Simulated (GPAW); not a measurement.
# BaO (Fm-3m) in GPAW: notebook

One crystal, BaO, is run at these levels: PBE, LDA; tasks: single point.

All numbers are computed with GPAW 26.7.0; they aren't measurements. Logs are shortened: lines on timing, memory, paths and dates and some standing lists are left out, and cuts for length are marked. The log counts tension as positive stress, the text compression.

### Step 1. The crystal as given

It takes space group Fm-3m (No. 225, cubic). Conventional cell: a = 5.500 Å, b = 5.500 Å, c = 5.500 Å, α = 90.00°, β = 90.00°, γ = 90.00°. Around Ba (site symmetry m-3m) lie 6 O at 2.75 Å. Around O (site symmetry m-3m) lie 6 Ba at 2.75 Å.

### Step 2. Single point, PBE

Input file run.py:

```python
from ase import Atoms
from ase.dft.bandgap import bandgap
from ase.io import write
from ase.units import GPa
from gpaw import GPAW, PW

atoms = Atoms(['Ba', 'O'],
              cell=[[0.0, 2.75, 2.75],
                    [2.75, 0.0, 2.75],
                    [2.75, 2.75, 0.0]],
              scaled_positions=[[0.0, 0.0, 0.0],
                                [0.5, 0.5, 0.5]],
              pbc=True)

calc = GPAW(mode=PW(600),
            xc='PBE',
            kpts={'size': (7, 7, 7), 'gamma': True},
            occupations={'name': 'fermi-dirac', 'width': 0.05},
            nbands=16,
            maxiter=120,
            txt='gpaw.txt')
atoms.calc = calc
energy = atoms.get_potential_energy()
forces = atoms.get_forces()
stress = atoms.get_stress()
calc.write('gs.gpw')
write('result.traj', atoms)
print(f'Energy: {energy:.6f} eV')
print('Forces (eV/A):')
print(forces.round(4))
print('Stress (GPa):', (stress / GPa).round(3))
print('Fermi level:', round(calc.get_fermi_level(), 4), 'eV')
print(f'Gap: {bandgap(calc)[0]:.4f} eV, direct: {bandgap(calc, direct=True)[0]:.4f} eV')
```

Potentials or basis: GPAW PAW data sets (gpaw-data 1.2.1), pw.

Run with:

```bash
OMP_NUM_THREADS=1 python run.py
```

gpaw.txt:

```text
__  _  _
 | _ |_)|_||  |
 |__||  | ||/\| - 26.7.0

Input parameters:
  mode=PW(ecut=600.0),
  kpts=MonkhorstPack(size=(7, 7, 7), gamma=True),
  maxiter=120,
  nbands=16,
  occupations=Occupations(name='fermi-dirac', width=0.05),
  xc=XC(name='PBE')

Diagonalizing LCAO Hamiltonian
Converting LCAO to pw mode

                O

       Ba

Atoms  # Å, Bohr magnetons
|   | symbol |        x |        y |        z |    initial magnetic moments |
|---|--------|----------|----------|----------|-----------------------------|
| 0 |     Ba | 0.000000 | 0.000000 | 0.000000 | ( 0.0000,  0.0000,  0.0000) |
| 1 |      O | 2.750000 | 2.750000 | 2.750000 | ( 0.0000,  0.0000,  0.0000) |

Unit cell  # Å
| periodic |        x |        y |        z |  lengths |    angles |
|----------|----------|----------|----------|----------|-----------|
|      yes | 0.000000 | 2.750000 | 2.750000 | 3.889087 | 60.000000 |
|      yes | 2.750000 | 0.000000 | 2.750000 | 3.889087 | 60.000000 |
|      yes | 2.750000 | 2.750000 | 0.000000 | 3.889087 | 60.000000 |

Number of symmetries: 48
Symmetry operations  # r_c * U_cc + t_c -> r_c
|    | kind |            matrix            |
|----|------|------------------------------|
|  0 |  σ   |  1, 0, 0,  1, 0,-1,  1,-1, 0 |
|  1 |  C2  |  1, 0, 0,  1,-1, 0,  1, 0,-1 |
|  2 |  E   |  1, 0, 0,  0, 1, 0,  0, 0, 1 |
|  3 |  σ   |  1, 0, 0,  0, 0, 1,  0, 1, 0 |
|  4 |  C4  |  1, 0,-1,  1, 0, 0,  1,-1, 0 |
|  5 |  S6  |  1, 0,-1,  1,-1, 0,  1, 0, 0 |
|  6 |  σ   |  1, 0,-1,  0, 1,-1,  0, 0,-1 |
|  7 |  C3  |  1, 0,-1,  0, 0,-1,  0, 1,-1 |
|  8 |  S6  |  1,-1, 0,  1, 0, 0,  1, 0,-1 |
|  9 |  C4  |  1,-1, 0,  1, 0,-1,  1, 0, 0 |
| 10 |  C3  |  1,-1, 0,  0,-1, 1,  0,-1, 0 |
| 11 |  σ   |  1,-1, 0,  0,-1, 0,  0,-1, 1 |
| 12 |  σ   |  0, 1, 0,  1, 0, 0,  0, 0, 1 |
| 13 |  C4  |  0, 1, 0,  0, 1,-1, -1, 1, 0 |
| 14 |  C3  |  0, 1, 0,  0, 0, 1,  1, 0, 0 |
| 15 |  S6  |  0, 1, 0, -1, 1, 0,  0, 1,-1 |
| 16 |  C2  |  0, 1,-1,  1, 0,-1,  0, 0,-1 |
| 17 |  σ   |  0, 1,-1,  0, 1, 0, -1, 1, 0 |
| 18 |  S4  |  0, 1,-1,  0, 0,-1,  1, 0,-1 |
| 19 |  C4  |  0, 1,-1, -1, 1, 0,  0, 1, 0 |
| 20 |  C3  |  0, 0, 1,  1, 0, 0,  0, 1, 0 |
| 21 |  σ   |  0, 0, 1,  0, 1, 0,  1, 0, 0 |
| 22 |  S6  |  0, 0, 1,  0,-1, 1, -1, 0, 1 |
| 23 |  C4  |  0, 0, 1, -1, 0, 1,  0,-1, 1 |
| 24 |  S4  |  0, 0,-1,  1, 0,-1,  0, 1,-1 |
| 25 |  C3  |  0, 0,-1,  0, 1,-1,  1, 0,-1 |
| 26 |  C2  |  0, 0,-1,  0,-1, 0, -1, 0, 0 |
| 27 |  S6  |  0, 0,-1, -1, 0, 0,  0,-1, 0 |
| 28 |  S4  |  0,-1, 1,  1,-1, 0,  0,-1, 0 |
| 29 |  C4  |  0,-1, 1,  0, 0, 1, -1, 0, 1 |
| 30 |  C2  |  0,-1, 1,  0,-1, 0,  1,-1, 0 |
| 31 |  σ   |  0,-1, 1, -1, 0, 1,  0, 0, 1 |
| 32 |  C3  |  0,-1, 0,  1,-1, 0,  0,-1, 1 |
| 33 |  S6  |  0,-1, 0,  0, 0,-1, -1, 0, 0 |
| 34 |  S4  |  0,-1, 0,  0,-1, 1,  1,-1, 0 |
| 35 |  C2  |  0,-1, 0, -1, 0, 0,  0, 0,-1 |
| 36 |  C2  | -1, 1, 0,  0, 1, 0,  0, 1,-1 |
| 37 |  S6  | -1, 1, 0,  0, 1,-1,  0, 1, 0 |
| 38 |  S4  | -1, 1, 0, -1, 0, 1, -1, 0, 0 |
| 39 |  C3  | -1, 1, 0, -1, 0, 0, -1, 0, 1 |
| 40 |  S6  | -1, 0, 1,  0, 0, 1,  0,-1, 1 |
| 41 |  C2  | -1, 0, 1,  0,-1, 1,  0, 0, 1 |
| 42 |  C3  | -1, 0, 1, -1, 1, 0, -1, 0, 0 |
| 43 |  S4  | -1, 0, 1, -1, 0, 0, -1, 1, 0 |
| 44 |  C2  | -1, 0, 0,  0, 0,-1,  0,-1, 0 |
| 45 |  i   | -1, 0, 0,  0,-1, 0,  0, 0,-1 |
| 46 |  σ   | -1, 0, 0, -1, 1, 0, -1, 0, 1 |
| 47 |  C2  | -1, 0, 0, -1, 0, 1, -1, 1, 0 |

BZ-sampling:
  Number of BZ points: 343
  Number of IBZ points: 20

  Monkhorst-Pack size: [7, 7, 7]
  Monkhorst-Pack shift: [0, 0, 0]

K-points  # in reciprocal-cell coordinates
|     |                                coordinates |     weight |
|-----|--------------------------------------------|------------|
|   0 | (  0.00000000,   0.00000000,   0.00000000) | 0.00291545 |
|   1 | (  0.14285714,   0.14285714,   0.00000000) | 0.01749271 |
|   2 | (  0.14285714,   0.14285714,   0.14285714) | 0.02332362 |
|   3 | (  0.28571429,   0.14285714,   0.14285714) | 0.03498542 |
|   4 | (  0.28571429,   0.28571429,   0.00000000) | 0.01749271 |
|   5 | (  0.28571429,   0.28571429,   0.14285714) | 0.06997085 |
|   6 | (  0.28571429,   0.28571429,   0.28571429) | 0.02332362 |
|   7 | (  0.42857143,  -0.28571429,  -0.28571429) | 0.03498542 |
|   8 | (  0.42857143,   0.28571429,  -0.42857143) | 0.13994169 |
|   9 | (  0.42857143,   0.28571429,  -0.28571429) | 0.06997085 |
| ... |                                            |            |
|  19 | (  0.42857143,   0.42857143,   0.42857143) | 0.02332362 |

Plane wave coefficients: 1411
Cutoff: 600.0 eV

Spin-components: 1 (collinear spins)
Bands:           16
Projectors:      11
Spin-degeneracy: 2
Datatype:        complex128

Parallelization:
  kpt:    1
  domain: 1
  band:   1

Density:
  Valence electrons: 16.0
  Components: 1
  Grid points: [24 24 24]
  Charge: 0.0  # |e|

Potential:
  Grid points: [24 24 24]

species:
  Ba:
    name:    Barium
    Z:       56.0
    valence: 10
    core:    46
    charge:  0.0  # [|e|]
    compensation charges:
      type: gauss
      rc: 0.37  # [Å]
      lmax: 2
    cutoffs:
      filter: 2.06  # [Å]
      core: 2.33  # [Å]
    projectors
    | kind |    occ | energy [eV] | rcut [Å] |
    |------|--------|-------------|----------|
    |   5s |  2.000 |     -33.644 |    1.164 |
    |   6s |  2.000 |      -3.229 |    1.164 |
    |   5p |  6.000 |     -18.744 |    1.164 |
    |    p |        |       0.000 |    1.164 |
    |    d |        |       0.000 |    1.164 |
    |    d |        |      27.211 |    1.164 |

    Using partial waves for Ba as LCAO basis

  O:
    name:    Oxygen
    Z:       8.0
    valence: 6
    core:    2
    charge:  0.0  # [|e|]
    compensation charges:
      type: gauss
      rc: 0.21  # [Å]
      lmax: 2
    cutoffs:
      filter: 1.17  # [Å]
      core: 0.83  # [Å]
    projectors
    | kind |    occ | energy [eV] | rcut [Å] |
    |------|--------|-------------|----------|
    |   2s |  2.000 |     -23.961 |    0.688 |
    |   2p |  4.000 |      -9.029 |    0.598 |
    |    s |        |       3.251 |    0.688 |
    |    p |        |      18.182 |    0.598 |
    |    d |        |       0.000 |    0.619 |

    Using partial waves for O as LCAO basis

Reference energy: -223318.694812  # eV

eigensolver:
  PPCG
  Converge bands: occupied
  niter=2

density mixing:
  MSR1-Mixer
  Pratt-step length: 0.05
  Maximum mixing coefficient: 0.75
  Old densities: 10
  SVD Regularization: 0.005
  Good broyden scale: 1.0
  Trust region scale: 1.0
  Backstep threshold: 4.0
  History deletion threshold: 6.0
  Fourier metric: weight=20.0, sigma=0.015

occupation numbers:
  Fermi-Dirac:
    width: 0.0500  # eV

poisson solver:
  ecut: 4800.0  # eV

xc functional:
  name: PBE with 2 nearest neighbor stencil

convergence criteria:
- Maximum [total energy] change in last 3 cyles: 0.0005 eV / valence electron
- Maximum integral of absolute [dens]ity change: 0.0001 electrons / valence electron
- Maximum integral of absolute [eigenst]ate change: 4e-08 eV^2 / valence electron
maximum number of iterations: 120

SCF iterations
|iter     | |      energy | eigst |  dens |
|---------|-|-------------|-------|-------|
|iter:   1| |  -13.750328 | +0.30 |       |
|iter:   2| |  -13.174370 | -2.01 | -0.89 |
|iter:   3| |  -11.950505 | -1.32 | -0.95 |
|iter:   4| |  -11.912165 | -2.35 | -1.39 |
|iter:   5| |  -11.914227 | -3.11 | -1.62 |
|iter:   6| |  -11.913294c| -4.22 | -2.37 |
|iter:   7| |  -11.913484c| -4.68 | -2.78 |
|iter:   8| |  -11.913483c| -6.47 | -3.44 |
|iter:   9| |  -11.913484c| -7.28 | -4.08c|
|iter:  10| |  -11.913484c| -7.90c| -4.86c|

Converged in 10 steps
Energy contributions relative to reference atoms: (reference = -223318.694812)

Energy contributions:
  Kinetic:          16.066698
  Coulomb:         -13.161378
  Zero:              0.096915
  External:          0.000000
  Xc:              -14.915719
  Entropy:          -0.000000
  Spinorbit:         0.000000
  ----------------------------
  Free energy:     -11.913484
  Extrapolated:    -11.913484

dipole moment: (-33.283468, -33.283468, -33.283468)  # |e|*Ang

Fermi level: 8.343
Eigenvalues  # (at kpt = [0.000, 0.000, 0.000])
| band index |      eig [eV] | occ [0-2] |
|------------|---------------|-----------|
|          0 |       -18.489 |     2.000 |
|          1 |        -7.671 |     2.000 |
|          2 |        -2.991 |     2.000 |
|          3 |        -2.991 |     2.000 |
|          4 |        -2.991 |     2.000 |
|          5 |         6.953 |     2.000 |
[... 8 lines left out ...]
|         14 |        17.079 |     0.000 |
|         15 |        26.002 |     0.000 |

Gap: 2.064 eV
Transition (v -> c):
  (s=0, k=15, n=7, [0.43, 0.43, -0.14]) -> (s=0, k=16, n=8, [0.43, 0.43, 0.00])
Direct/indirect transitions are different
Direct gap: 2.241 eV
Transition at: (s=0, k=16, n=7, [0.43, 0.43, 0.00])

Forces  # eV/Ang
|        x |       y |       z |
|----------|---------|---------|
| -0.00000 | 0.00000 | 0.00000 |  # Ba   0
|  0.00000 | 0.00000 | 0.00000 |  # O    1

Stress tensor  # eV/Ang^3
|         x |         y |         z |
|-----------|-----------|-----------|
| -0.013066 | -0.000000 | -0.000000 |
| -0.000000 | -0.013066 | -0.000000 |
| -0.000000 | -0.000000 | -0.013066 |

# Writing to gs.gpw (mode='')
```

Run time: 21 s. Hardware: 1 thread of AMD EPYC, shared host; peak memory 0.15 GiB.

What came out:

```
Free energy            : -11.9135 eV
Pressure               : 2.1 GPa
Band gap on the k mesh : 2.06 eV, indirect (least direct gap 2.24 eV)
```

Levels at points of the mesh, in eV from the valence-band top:
```tsv
k point	band 4	band 5	band 6	band 7	band 8	band 9	band 10	band 11	band 12
(0.00, 0.00, 0.00)	-10.32	-10.32	-0.38	-0.38	-0.38	3.71	4.74	4.74	4.74
```

Caveat: the cutoff is short for stress and forces, so pressures can be off by a GPa or more; spin-orbit coupling is left out, which moves the levels of the heavy elements; an odd mesh through Γ misses points on the zone boundary, where band edges often lie.

### Step 3. Single point, LDA

run.py, as its differences from that of step 2:

```diff
@@ -15,3 +15,3 @@
 calc = GPAW(mode=PW(600),
-            xc='PBE',
+            xc='LDA',
             kpts={'size': (7, 7, 7), 'gamma': True},
```

Potentials or basis: the program's PAW data sets (release 1.2.1) made for this functional, pw.

Run with:

```bash
OMP_NUM_THREADS=1 python run.py
```

gpaw.txt:

```text
__  _  _
 | _ |_)|_||  |
 |__||  | ||/\| - 26.7.0

Input parameters:
  mode=PW(ecut=600.0),
  kpts=MonkhorstPack(size=(7, 7, 7), gamma=True),
  maxiter=120,
  nbands=16,
  occupations=Occupations(name='fermi-dirac', width=0.05),
  xc=XC(name='LDA')

Diagonalizing LCAO Hamiltonian
Converting LCAO to pw mode

                O

       Ba

Atoms  # Å, Bohr magnetons
|   | symbol |        x |        y |        z |    initial magnetic moments |
|---|--------|----------|----------|----------|-----------------------------|
| 0 |     Ba | 0.000000 | 0.000000 | 0.000000 | ( 0.0000,  0.0000,  0.0000) |
| 1 |      O | 2.750000 | 2.750000 | 2.750000 | ( 0.0000,  0.0000,  0.0000) |

Unit cell  # Å
| periodic |        x |        y |        z |  lengths |    angles |
|----------|----------|----------|----------|----------|-----------|
|      yes | 0.000000 | 2.750000 | 2.750000 | 3.889087 | 60.000000 |
|      yes | 2.750000 | 0.000000 | 2.750000 | 3.889087 | 60.000000 |
|      yes | 2.750000 | 2.750000 | 0.000000 | 3.889087 | 60.000000 |

[... 199 lines left out ...]

Energy contributions:
  Kinetic:          12.866541
  Coulomb:         -10.490304
  Zero:              0.102558
  External:          0.000000
  Xc:              -15.748985
  Entropy:          -0.000000
  Spinorbit:         0.000000
  ----------------------------
  Free energy:     -13.270190
  Extrapolated:    -13.270190

dipole moment: (-33.197475, -33.197475, -33.197475)  # |e|*Ang

Fermi level: 7.917
Eigenvalues  # (at kpt = [0.000, 0.000, 0.000])
| band index |      eig [eV] | occ [0-2] |
|------------|---------------|-----------|
|          0 |       -18.818 |     2.000 |
|          1 |        -7.768 |     2.000 |
|          2 |        -3.252 |     2.000 |
|          3 |        -3.252 |     2.000 |
|          4 |        -3.252 |     2.000 |
|          5 |         6.539 |     2.000 |
[... 8 lines left out ...]
|         14 |        16.424 |     0.000 |
|         15 |        25.464 |     0.000 |

Gap: 1.927 eV
Transition (v -> c):
  (s=0, k=15, n=7, [0.43, 0.43, -0.14]) -> (s=0, k=16, n=8, [0.43, 0.43, 0.00])
Direct/indirect transitions are different
Direct gap: 2.110 eV
Transition at: (s=0, k=16, n=7, [0.43, 0.43, 0.00])

Forces  # eV/Ang
|        x |        y |        z |
|----------|----------|----------|
|  0.00000 | -0.00000 | -0.00000 |  # Ba   0
| -0.00000 |  0.00000 |  0.00000 |  # O    1

Stress tensor  # eV/Ang^3
|        x |         y |         z |
|----------|-----------|-----------|
| 0.024106 |  0.000000 |  0.000000 |
| 0.000000 |  0.024106 | -0.000000 |
| 0.000000 | -0.000000 |  0.024106 |

# Writing to gs.gpw (mode='')
```

stdout:

```text
Energy: -13.270190 eV
Forces (eV/A):
[[ 0. -0. -0.]
 [-0.  0.  0.]]
Stress (GPa): [ 3.862  3.862  3.862 -0.     0.     0.   ]
Fermi level: 7.9172 eV
Gap: 1.9274 eV, direct: 2.1098 eV
```

Wall time 11 s (1 thread of Arm Neoverse V1, shared host); peak memory 0.14 GiB.

Results:

```
Free energy            : -13.2702 eV
Pressure               : -3.9 GPa
Band gap on the k mesh : 1.93 eV, indirect (least direct gap 2.11 eV)
```

Caveat: the cutoff is short for stress and forces, so pressures can be off by a GPa or more; spin-orbit coupling is left out, which moves the levels of the heavy elements; an odd mesh through Γ misses points on the zone boundary, where band edges often lie.
